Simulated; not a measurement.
# SnS (Pnma): notebook

One crystal, SnS, is run at these levels: revPBE, PBE; tasks: single point, equation of state, band structure.

Everything below comes from runs of the program. Logs are shortened: lines on timing, memory, paths and dates and some standing lists are left out, and cuts for length are marked.

**Experimental background.**

From “Linear dichroism of the optical properties of SnS and SnSe van der Waals crystals”, 2024, arxiv:2409.17412, for a bulk crystal of SnS at 300 K: band gap 1.09 eV (indirect).

The runs below are set against these values where they give the same quantity.

### Step 1. The crystal as given

It takes space group Pnma (No. 62, orthorhombic). The conventional cell has a = 11.200 Å, b = 3.987 Å, c = 4.334 Å, α = 90.00°, β = 90.00°, γ = 90.00°. Sn (site symmetry m) is surrounded by 3 S at 2.63 to 2.67 Å. Around S (site symmetry m) lie 3 Sn at 2.63 to 2.67 Å.

### Step 2. Single point, revPBE, 22.74 Å³/atom (volume scaled by 0.94)

File input.yaml:

```yaml
crystal:
  lattice:
    - [10.9713644176, 0.0, 0.0]
    - [0.0, 3.9056098154, 0.0]
    - [0.0, 0.0, 4.2455261952]
  atoms:
    - { symbol: Sn, position: [0.8806, 0.75, 0.8802] }
    - { symbol: Sn, position: [0.6194, 0.25, 0.3802] }
    - { symbol: Sn, position: [0.3806, 0.75, 0.6198] }
    - { symbol: Sn, position: [0.1194, 0.25, 0.1198] }
    - { symbol: S, position: [0.1492, 0.75, 0.5207] }
    - { symbol: S, position: [0.3508, 0.25, 0.0207] }
    - { symbol: S, position: [0.6492, 0.75, 0.9793] }
    - { symbol: S, position: [0.8508, 0.25, 0.4793] }
hamiltonian:
  xc: revpbe
  pseudopotentials: { kind: paw }
kpoints:
  mp_grid: { grid: [3, 7, 6] }
scf:
  occupations: { method: fermi_dirac, width: 0.05 }
output:
  forces: true
  stress: true
  eigenvalues: true
```

Potentials or basis: built-in PAW.

Started as:

```bash
> dft run input.yaml --threads 2 --pin off --max-ram 5120MiB --backend cpu --events-out ev --progress --plain --runs-dir out
```

The program printed:

```text
Warning: RAYON_NUM_THREADS=2 ignored (pool sized by the plan → 2); use --threads N
Engine: dft, aarch64-unknown-linux-gnu
Pseudopotentials: kind: paw
Pseudopotential: Sn, paw, valence charge 14, recommended cutoff 420 eV (normal), Sn.paw
Pseudopotential: S, paw, valence charge 6, recommended cutoff 420 eV (normal), S.paw
Functional definition: revPBE
  parameter kappa = 1.245
  parameter beta = 0.06672455060314922
  exchange = pbe_x(kappa = kappa, mu = beta*pi^2/3)
  correlation = pbe_c(beta = beta)
Crystal: 8 atoms, lattice volume = 181.920 Å³
Basis set: ecut = 420 eV, 3563 PW (Γ), exchange–correlation on 150×54×60 points (8 copies of the dense FFT grid, shifted against one another)
Bands: 48, of which v1, the nominal top of the filled ones, is band 40 counted from 1 (39 counted from 0)
Symmetry: 8 space group operations
Space group: Pnma (ITA 62), of the structure as read, at distance tolerance 5.7e-5 Å
k-points: 32 of 126
Non-local potential: Sn, projectors of the file, l = 0: 2, l = 1: 2, l = 2: 2, l = 3: 2
Non-local potential: S, projectors of the file, l = 0: 2, l = 1: 2, l = 2: 2
PAW form: soft (Blöchl's): semilocal exchange-correlation on the pseudo side does not see the compensation charge
PAW frozen core: Sn, regenerated for the run's functional, and the local potential with it (the file was generated under x = pbe(κ = 0.804, μ = 0.2195149727645171), c = pbe(β = 0.06672455060314922))
PAW frozen core: S, regenerated for the run's functional, and the local potential with it (the file was generated under x = pbe(κ = 0.804, μ = 0.2195149727645171), c = pbe(β = 0.06672455060314922))
PAW one-centre angular grid: Sn, 590 points (default); XC on 64 Gauss nodes
PAW one-centre angular grid: S, 110 points (default); XC on 64 Gauss nodes
Initial density: superposition of atomic densities (neutral atoms: chi_scale 0, normalization atom), corrected by the library's trained network
Initial wavefunctions: pseudopotential atomic-orbital guess
Functional: x = revpbe(κ = 1.245, μ = 0.2195149727645171), c = pbe(β = 0.06672455060314922)
SCF iter   1: F=—  HF=-27742.451260 eV  |F-HF|=—  |Δ(HF+E_count)|=         —  Δρ=2.66e-3  dr2=9.23e-3  ethr=1.77e-3  ⟨swp⟩=7.6  Hψ=6470  notcnv=0  defer=3
preconditioner: auto → Resta (q_TF=auto, 2.379 Å⁻¹)  ε∞=3.2  [insulator: Δε(μ)=0.773 eV  Ē_g=16.509 eV  σ=0.050 eV  W_gap=1.00  n_scr=48 (ndim 8)  ℏωp=24.6 eV  f_vac=0.000  D(μ)=0.00/eV (n_scr^D=0)  ε∞_Penn≈3.2]
SCF iter   2: F=—  HF=-27742.447604 eV  |F-HF|=—  |Δ(HF+E_count)|=   3.66e-3  Δρ=1.13e-3  dr2=1.77e-3  ethr=1.15e-5  ⟨swp⟩=2.0  Hψ=3125  notcnv=0  defer=13
SCF iter   3: F=—  HF=-27742.448280 eV  |F-HF|=—  |Δ(HF+E_count)|=   6.76e-4  Δρ=5.11e-4  dr2=2.99e-4  ethr=2.21e-6  ⟨swp⟩=2.2  Hψ=1957  notcnv=0  defer=13
SCF iter   4: F=—  HF=-27742.448493 eV  |F-HF|=—  |Δ(HF+E_count)|=   2.13e-4  Δρ=7.43e-5  dr2=9.54e-6  ethr=3.74e-7  ⟨swp⟩=2.0  Hψ=1991  notcnv=0  defer=13
SCF iter   5: F=—  HF=-27742.448356 eV  |F-HF|=—  |Δ(HF+E_count)|=   1.37e-4  Δρ=2.08e-5  dr2=9.39e-7  ethr=1.19e-8  ⟨swp⟩=2.0  Hψ=2759  notcnv=0  defer=13
SCF iter   6: F=—  HF=-27742.448357 eV  |F-HF|=—  |Δ(HF+E_count)|=   8.66e-7  Δρ=6.24e-6  dr2=1.04e-7  ethr=1.25e-10  ⟨swp⟩=9.8  Hψ=7498  notcnv=0
SCF iter   7: F=-27742.448357 eV  HF=-27742.448357 eV  |F-HF|=2.66e-9  |Δ(HF+E_count)|=   5.29e-8  Δρ=1.57e-6  dr2=5.33e-9  ethr=1.25e-10  ⟨swp⟩=5.0  Hψ=5029  notcnv=0
SCF 1 converged in 7 iterations: F = -27742.448357 eV  dr2 = 5.33e-9
SCF converged after 7 iterations
Free energy (F): -27742.448357 eV
Harris-Foulkes:  -27742.448357 eV  (|F-HF|=2.66e-9)
Internal energy: -27742.448334 eV  (E = F + TS)
E sigma→0 (E₀):  -27742.448346 eV
Entropy (-TS):   -0.000022 eV (-0.003 meV/atom)
Fermi energy:    9.794025 eV
--- Per-component energies (eV) ---
  E_band       = -337.834304
  E_kinetic    = 1175.936809
  E_local      = -4106.736287  (includes V_loc(G=0)·N_el)
  E_nonlocal   = -18.620920
  E_hartree    = 2387.569234
  E_xc         = -1926.499497
  E_vxc        = -737.884103  (∫ρ·V_xc dr)
  E_paw        = -18970.317325  (= ΣΔE_a)
  E_vpaw       = -1425.667972  (= ΣTr[D̂ρ^β])
  E_aug_tail   = 0.000005  (compensation charges beyond the density's cutoff)
  E_ewald      = -6283.746367
  E_core_change = -0.033987  (= ΣΔE_core)
  E_smearing   = -0.000022  (= −TS)
  E_closure    = -0.000000  (closes the sum)
  Σ components = -27742.448357   (vs F -27742.448357, Δ=0.00e0)
--- Forces (eV/Å), atoms counted from 1 ---
  atom   1  Sn     0.51051786     0.00000000     0.33810837
  atom   2  Sn    -0.51051786     0.00000000     0.33810837
  atom   3  Sn     0.51051786    -0.00000000    -0.33810837
  atom   4  Sn    -0.51051786    -0.00000000    -0.33810837
  atom   5  S     -0.33877286     0.00000000     0.30629987
  atom   6  S      0.33877286     0.00000000     0.30629987
  atom   7  S     -0.33877286    -0.00000000    -0.30629987
  atom   8  S      0.33877286    -0.00000000    -0.30629987
  max |Σ_I F_I| component: 2.78e-16 eV/Å
--- Stress (GPa, compression-positive) ---
        8.437750       0.000000      -0.000000
        0.000000       8.305967      -0.000000
       -0.000000      -0.000000       7.741384
  P = ⅓ Tr σ = 8.1617 GPa (81.617 kbar)
--- Band table (eV; the first three rows and the last of 32) ---
  k-point 0: bands = ["-12.1226", "-12.0954", "-12.0903", "-12.0775", "-12.0736", "-12.0668", "-12.0666", "-12.0658", "-12.0593", "-12.0589", "-12.0571", "-12.0412", "-12.0389", "-12.0356", "-12.0060", "-12.0053", "-11.9896", "-11.9886", "-11.9839", "-11.9678", "-5.0940", "-4.7357", "-3.6777", "-3.0872", "1.8544", "2.9698", "3.4063", "4.5740", "4.6169", "5.2935", "5.4136", "5.4983", "5.8349", "5.8426", "6.6110", "6.9169", "7.1622", "8.0987", "8.4100", "8.7403", "10.1642", "12.0837", "12.1804", "12.4589", "12.6891", "13.1465", "13.4226", "14.4619"]
  k-point 1: bands = ["-12.1194", "-12.0941", "-12.0912", "-12.0775", "-12.0758", "-12.0704", "-12.0676", "-12.0611", "-12.0604", "-12.0555", "-12.0537", "-12.0416", "-12.0380", "-12.0344", "-12.0077", "-12.0025", "-11.9910", "-11.9908", "-11.9826", "-11.9688", "-4.9510", "-4.6019", "-3.6628", "-3.1359", "1.3770", "2.6497", "3.1974", "3.6522", "4.2008", "5.5372", "5.5894", "5.9913", "6.1125", "6.6563", "6.7000", "7.1979", "7.3990", "8.0768", "8.6771", "8.7430", "10.3508", "11.4673", "12.2911", "12.4284", "12.4312", "12.4491", "13.7448", "13.7650"]
  k-point 2: bands = ["-12.1113", "-12.0947", "-12.0903", "-12.0798", "-12.0797", "-12.0771", "-12.0688", "-12.0644", "-12.0515", "-12.0504", "-12.0434", "-12.0430", "-12.0383", "-12.0318", "-12.0071", "-11.9988", "-11.9966", "-11.9930", "-11.9794", "-11.9716", "-4.5612", "-4.2351", "-3.7320", "-3.3417", "0.8142", "1.8588", "2.2333", "3.0550", "4.3058", "5.8085", "6.0593", "6.4042", "6.8182", "6.8958", "7.0157", "7.1778", "7.7431", "8.7582", "8.7768", "9.2915", "10.5615", "11.1099", "11.1853", "11.5095", "11.9640", "12.3850", "12.4451", "13.0231"]
  k-point 31: bands = ["-12.1176", "-12.1176", "-12.1100", "-12.1100", "-12.0674", "-12.0674", "-12.0597", "-12.0597", "-12.0475", "-12.0475", "-12.0435", "-12.0435", "-12.0179", "-12.0179", "-12.0104", "-12.0104", "-11.9838", "-11.9838", "-11.9752", "-11.9752", "-3.4128", "-3.4128", "-3.3268", "-3.3268", "2.0225", "2.0225", "2.3843", "2.3843", "3.9810", "3.9810", "4.4591", "4.4591", "5.0423", "5.0423", "5.5371", "5.5371", "7.1663", "7.1663", "7.7125", "7.7125", "11.7739", "11.7739", "12.3423", "12.3423", "13.8162", "13.8162", "14.0410", "14.0410"]
```

It took 12 s on 2 threads of Arm Neoverse V1, shared host; peak memory 0.54 GiB.

Results:

| Item | Value |
| --- | --- |
| Free energy | -27742.4484 eV |
| Pressure | 8.2 GPa |
| Largest force | 0.612 eV/Å |
| Band gap on the k mesh | 0.78 eV, indirect (least direct gap 0.88 eV) |

Caveat: odd divisions of the mesh miss points on the zone boundary, where band edges often lie, so the gap on the mesh can be too wide; spin-orbit coupling is left out, which moves the levels of the heavy elements; the PAW data sets come from PBE, with cores solved anew for the run's functional, which leaves a small shift of forces and pressure.

### Step 3. Single point, revPBE, 23.22 Å³/atom (volume scaled by 0.96)

input.yaml, as its differences from that of step 2:

```diff
@@ -2,5 +2,5 @@
   lattice:
-    - [10.9713644176, 0.0, 0.0]
-    - [0.0, 3.9056098154, 0.0]
-    - [0.0, 0.0, 4.2455261952]
+    - [11.048630093, 0.0, 0.0]
+    - [0.0, 3.9331150161, 0.0]
+    - [0.0, 0.0, 4.2754252521]
   atoms:
```

Potentials or basis: built-in PAW.

Started as:

```bash
> dft run input.yaml --threads 2 --pin off --max-ram 5120MiB --backend cpu --events-out ev --progress --plain --runs-dir out
```

It took 12 s on 2 threads of Arm Neoverse V1, shared host; peak memory 0.55 GiB.

It converged, with:

```yaml
Free_energy: -27742.6251 eV
Pressure: 6.5 GPa
Largest_force: 0.454 eV/Å
Band_gap_on_the_k_mesh: 0.86 eV, indirect (least direct gap 0.93 eV)
```

Caveat: odd divisions of the mesh miss points on the zone boundary, where band edges often lie, so the gap on the mesh can be too wide; spin-orbit coupling is left out, which moves the levels of the heavy elements; the PAW data sets come from PBE, with cores solved anew for the run's functional, which leaves a small shift of forces and pressure.

### Step 4. Single point, revPBE, 23.71 Å³/atom (volume scaled by 0.98)

input.yaml, as its differences from that of step 3:

```diff
@@ -2,5 +2,5 @@
   lattice:
-    - [11.048630093, 0.0, 0.0]
-    - [0.0, 3.9331150161, 0.0]
-    - [0.0, 0.0, 4.2754252521]
+    - [11.1248299498, 0.0, 0.0]
+    - [0.0, 3.9602408045, 0.0]
+    - [0.0, 0.0, 4.3049118752]
   atoms:
@@ -25 +25,5 @@
   eigenvalues: true
+  write_density: true
+  write_potential: true
+  elf: true
+  volumetric_format: npy
```

Started as:

```bash
> dft run input.yaml --threads 2 --pin off --max-ram 5120MiB --backend cpu --events-out ev --progress --plain --runs-dir out
```

Wall time 16 s (2 threads of Arm Neoverse V1, shared host); peak memory 0.56 GiB.

The run converged. Its results:

```yaml
Free_energy: -27742.7636 eV
Pressure: 5.0 GPa
Largest_force: 0.305 eV/Å
Band_gap_on_the_k_mesh: 0.91 eV, indirect (least direct gap 0.99 eV)
```

Caveat: odd divisions of the mesh miss points on the zone boundary, where band edges often lie, so the gap on the mesh can be too wide; spin-orbit coupling is left out, which moves the levels of the heavy elements; the PAW data sets come from PBE, with cores solved anew for the run's functional, which leaves a small shift of forces and pressure.

### Step 5. Single point, revPBE, 24.19 Å³/atom

input.yaml, as its differences from that of step 4:

```diff
@@ -2,5 +2,5 @@
   lattice:
-    - [11.1248299498, 0.0, 0.0]
-    - [0.0, 3.9602408045, 0.0]
-    - [0.0, 0.0, 4.3049118752]
+    - [11.2, 0.0, 0.0]
+    - [0.0, 3.987, 0.0]
+    - [0.0, 0.0, 4.334]
   atoms:
```

Started as:

```bash
> dft run input.yaml --threads 2 --pin off --max-ram 5120MiB --backend cpu --events-out ev --progress --plain --runs-dir out
```

Run time: 16 s. Hardware: 2 threads of Arm Neoverse V1, shared host; peak memory 0.56 GiB.

It converged, with:

```
Free energy            : -27742.8675 eV
Pressure               : 3.6 GPa
Largest force          : 0.165 eV/Å
Band gap on the k mesh : 0.97 eV, indirect (least direct gap 1.05 eV)
```

Caveat: odd divisions of the mesh miss points on the zone boundary, where band edges often lie, so the gap on the mesh can be too wide; spin-orbit coupling is left out, which moves the levels of the heavy elements; the PAW data sets come from PBE, with cores solved anew for the run's functional, which leaves a small shift of forces and pressure.

### Step 6. Single point, revPBE, 24.68 Å³/atom (volume scaled by 1.02)

input.yaml, as its differences from that of step 5:

```diff
@@ -2,5 +2,5 @@
   lattice:
-    - [11.2, 0.0, 0.0]
-    - [0.0, 3.987, 0.0]
-    - [0.0, 0.0, 4.334]
+    - [11.2741743471, 0.0, 0.0]
+    - [0.0, 4.013404743, 0.0]
+    - [0.0, 0.0, 4.3627028232]
   atoms:
@@ -25,5 +25 @@
   eigenvalues: true
-  write_density: true
-  write_potential: true
-  elf: true
-  volumetric_format: npy
```

Potentials or basis: built-in PAW.

Started as:

```bash
> dft run input.yaml --threads 2 --pin off --max-ram 5120MiB --backend cpu --events-out ev --progress --plain --runs-dir out
```

Run time: 12 s. Hardware: 2 threads of Arm Neoverse V1, shared host; peak memory 0.56 GiB.

The run converged. Its results:

```yaml
Free_energy: -27742.9403 eV
Pressure: 2.4 GPa
Largest_force: 0.057 eV/Å
Band_gap_on_the_k_mesh: 1.02 eV, indirect (least direct gap 1.10 eV)
```

Caveat: odd divisions of the mesh miss points on the zone boundary, where band edges often lie, so the gap on the mesh can be too wide; spin-orbit coupling is left out, which moves the levels of the heavy elements; the PAW data sets come from PBE, with cores solved anew for the run's functional, which leaves a small shift of forces and pressure.

### Step 7. Single point, revPBE, 25.16 Å³/atom (volume scaled by 1.04)

input.yaml, as its differences from that of step 6:

```diff
@@ -2,5 +2,5 @@
   lattice:
-    - [11.2741743471, 0.0, 0.0]
-    - [0.0, 4.013404743, 0.0]
-    - [0.0, 0.0, 4.3627028232]
+    - [11.3473853228, 0.0, 0.0]
+    - [0.0, 4.039466543, 0.0]
+    - [0.0, 0.0, 4.3910328562]
   atoms:
```

Started as:

```bash
> dft run input.yaml --threads 2 --pin off --max-ram 5120MiB --backend cpu --events-out ev --progress --plain --runs-dir out
```

Wall time 11 s (2 threads of Arm Neoverse V1, shared host); peak memory 0.57 GiB.

Results (log left out):

```
Free energy            : -27742.9848 eV
Pressure               : 1.3 GPa
Largest force          : 0.090 eV/Å
Band gap on the k mesh : 1.07 eV, indirect (least direct gap 1.15 eV)
```

Caveat: odd divisions of the mesh miss points on the zone boundary, where band edges often lie, so the gap on the mesh can be too wide; spin-orbit coupling is left out, which moves the levels of the heavy elements; the PAW data sets come from PBE, with cores solved anew for the run's functional, which leaves a small shift of forces and pressure.

### Step 8. Single point, revPBE, 25.64 Å³/atom (volume scaled by 1.06)

input.yaml, as its differences from that of step 7:

```diff
@@ -2,5 +2,5 @@
   lattice:
-    - [11.3473853228, 0.0, 0.0]
-    - [0.0, 4.039466543, 0.0]
-    - [0.0, 0.0, 4.3910328562]
+    - [11.4196636111, 0.0, 0.0]
+    - [0.0, 4.065196323, 0.0]
+    - [0.0, 0.0, 4.4190019724]
   atoms:
```

Started as:

```bash
> dft run input.yaml --threads 2 --pin off --max-ram 5120MiB --backend cpu --events-out ev --progress --plain --runs-dir out
```

Run time: 12 s. Hardware: 2 threads of Arm Neoverse V1, shared host; peak memory 0.56 GiB.

Results (log left out):

```yaml
Free_energy: -27743.0038 eV
Pressure: 0.3 GPa
Largest_force: 0.207 eV/Å
Band_gap_on_the_k_mesh: 1.12 eV, indirect (least direct gap 1.19 eV)
```

Caveat: odd divisions of the mesh miss points on the zone boundary, where band edges often lie, so the gap on the mesh can be too wide; spin-orbit coupling is left out, which moves the levels of the heavy elements; the PAW data sets come from PBE, with cores solved anew for the run's functional, which leaves a small shift of forces and pressure.

### Step 9. Equation of state, revPBE

Potentials or basis: built-in PAW.

No new run: the results of the series are fitted here.

Results:

| Item | Value |
| --- | --- |
| Equilibrium volume | 25.79 Å³/atom (rough: see the caveat) |
| Bulk modulus at fixed shape and positions | 49 GPa (rough) |

Energy against volume, from the lowest point:
| volume (Å³/atom) | energy (meV/atom) |
| --- | --- |
| 22.740 | 69.43 |
| 23.224 | 47.34 |
| 23.708 | 30.02 |
| 24.192 | 17.03 |
| 24.675 | 7.93 |
| 25.159 | 2.37 |
| 25.643 | 0.00 |

Caveat: the potentials were made for another functional, which shifts forces and pressure; the minimum lies near or beyond the end of the volumes run; the cell was scaled at fixed shape and fractional positions, which overstates the stiffness of a crystal with free parameters, most of all of layers and chains.

(Continued in part 2 of 2.)
